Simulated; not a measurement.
**What strain does to BeBr2 (Ibam)**

BeBr2 (started from an entry of an open crystallographic database), relaxed with r2SCAN+rVV10. It is orthorhombic, Ibam (No. 72); a = 5.487 Å, b = 10.364 Å, c = 5.521 Å in the conventional setting, 26.17 Å³ an atom. Be has 4 Br at 2.19 Å; Br has 2 Be at 2.19 Å.

The axes x, y and z are those of this cell:
```xyz
6
Lattice="-2.7436 5.1821 2.7607 2.7436 -5.1821 2.7607 2.7436 5.1821 -2.7607" Properties=species:S:1:pos:R:3 pbc="T T T"
Be    0.0000    0.0000    1.3803
Be    0.0000    0.0000    4.1410
Br    1.2005    1.2027    0.0000
Br    1.5430    3.9794    2.7607
Br    1.2005   -1.2027    2.7607
Br    1.5430    6.3848    0.0000
```

Unstrained: With PBE the valence top lies at Γ–Σ₀ (0.85 of the way from Γ) and the conduction bottom at Γ, 5.337 eV higher; the smallest vertical gap, at Γ, is 5.488 eV. r2SCAN gives an indirect gap of 5.911 eV, from Γ–Σ₀ (0.85 of the way from Γ) to Γ; the least direct gap is 6.075 eV at Γ. The HSE06 gap is indirect, 6.541 eV (Γ–Σ₀ (0.85 of the way from Γ) to Γ), below the direct gap of 6.656 eV at Γ. Meshes: PBE 6×6×6, r2SCAN 6×6×6, HSE06 4×4×4. Strains are changes of length per length. After each strain the atoms were relaxed again with r2SCAN+rVV10 in this cell and within any symmetry left, so distortions that break it or need a larger cell weren't tested; points keep the names that they have in the unstrained zone. No spin polarisation and no zero-point or thermal motion.

Changes of the least gap in eV (an overlap counts as a negative gap):
```tsv
strain	volume change (%)	space group	PBE	r2SCAN	HSE06
epitaxial +4.46 % in the xy plane, free normal strain -0.59 %	+8.5	Ibam	-0.058	+0.064	-0.018
uniaxial +1.88 % along z	+1.9	Ibam	-0.060	+0.037	-0.012
uniaxial +4.74 % along y	+4.7	Ibam	-0.058	+0.070	-0.013
```

Epitaxial +4.46 % in the xy plane, free normal strain -0.59 %. HSE06: the gap goes from 6.541 to 6.522 eV (-0.018 eV). Stress change with PBE, compression positive: xx -0.78, yy -0.82, zz -0.15 GPa.

Uniaxial +1.88 % along z, other directions held. HSE06: the gap goes from 6.541 to 6.528 eV (-0.012 eV). Stress change with PBE, compression positive: xx -0.10, yy -0.16, zz -1.01 GPa.

Uniaxial +4.74 % along y, other directions held. HSE06: the gap goes from 6.541 to 6.528 eV (-0.013 eV). Stress change with PBE, compression positive: xx -0.36, yy -0.66, zz -0.28 GPa.

The runs are scalar-relativistic, without spin-orbit coupling.

The meshes of the hybrids are coarse, so their gaps aren't converged to the digits shown.

Wall time of the runs with 6 atoms in the input: PBE single point (4 runs), 3.5 to 4 s each; r2SCAN single point (4 runs), 7.9 to 8.7 s each; HSE06 single point (4 runs), 91 s to 1.7 min each. They ran on 4 threads of Arm Neoverse V1. Launch command: `dft run input.yaml --threads 4 --pin off --max-ram 4608MiB --backend cpu --events-out ev --progress --plain --runs-dir out`. Each time covers all that its run computed. The hosts were shared, and the program was a development build.
